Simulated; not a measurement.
**C: do energies and stresses tell the same story?**

Level of theory: DFT r2SCAN, scalar-relativistic, plane waves, PAW.

Cutoff 500 eV; k points 12×12×8 on the computed 10-atom cell (Γ-centred); Gaussian smearing, width 0.10 eV; no spin polarisation.

Relaxed cell: P6/mmm, a = 4.824 Å, b = 4.824 Å, c = 4.155 Å, α = 90.00°, β = 90.00°, γ = 120.00°, 10 atoms in the primitive cell. This form isn't the element's structure at ambient conditions.

Energies at zero smearing and pressures from the stress tensor, at volumes with shape and atoms relaxed:
```
V (Å³/atom) E − E(first) (meV/atom) P (GPa)
      7.369                     0.00    39.97
      7.620                   -52.88    27.76
      7.871                   -87.90    17.19
      8.122                  -107.58     8.06
      8.374                  -113.87     0.02
      8.625                  -108.27    -7.05
      8.876                   -92.31   -13.24
      9.211                   -57.06   -20.28
```

Question: Check P = −dE/dV between neighbouring volumes, and get the bulk modulus from the pressures alone.

Answer: With 1 eV/Å³ = 160.2 GPa:
```json
{"middle V (Å³/atom)": "7.494", "−ΔE/ΔV (GPa)": "33.726", "mean P (GPa)": "33.863"}
{"middle V (Å³/atom)": "7.746", "−ΔE/ΔV (GPa)": "22.338", "mean P (GPa)": "22.474"}
{"middle V (Å³/atom)": "7.997", "−ΔE/ΔV (GPa)": "12.551", "mean P (GPa)": "12.629"}
{"middle V (Å³/atom)": "8.248", "−ΔE/ΔV (GPa)": "4.006", "mean P (GPa)": "4.040"}
{"middle V (Å³/atom)": "8.499", "−ΔE/ΔV (GPa)": "-3.569", "mean P (GPa)": "-3.515"}
{"middle V (Å³/atom)": "8.751", "−ΔE/ΔV (GPa)": "-10.180", "mean P (GPa)": "-10.143"}
{"middle V (Å³/atom)": "9.044", "−ΔE/ΔV (GPa)": "-16.862", "mean P (GPa)": "-16.760"}
```

The two differ by 0.14 GPa at most. The mean of two end pressures misses the average over a step by about ΔV² P″/12, up to 0.16 GPa here; with that taken off 0.06 GPa remains. The stress is the derivative of the free energy, not of the energy at zero smearing, and with free energies 0.02 GPa remains. Around V = 8.374 Å³/atom, the two neighbours give B = −V ΔP/ΔV = 8.374 × 15.11 / 0.502 = 251.8 GPa, against B0 = 250.8 GPa from the Birch–Murnaghan fit of the energies.

Wall times with 10 atoms in the input, where recorded: r2SCAN cell relaxation, 42 s; r2SCAN fixed-volume relaxation (7 runs), 63 to 81 s each; r2SCAN single point, 1.8 min. They ran on 2 threads of Arm Neoverse V2. Launch command: `dft run input.yaml --threads 2 --pin off --max-ram 5120MiB --backend cpu --events-out ev --progress --plain --runs-dir out`. Each time covers all that its run computed. The hosts were shared, and the program was a development build.
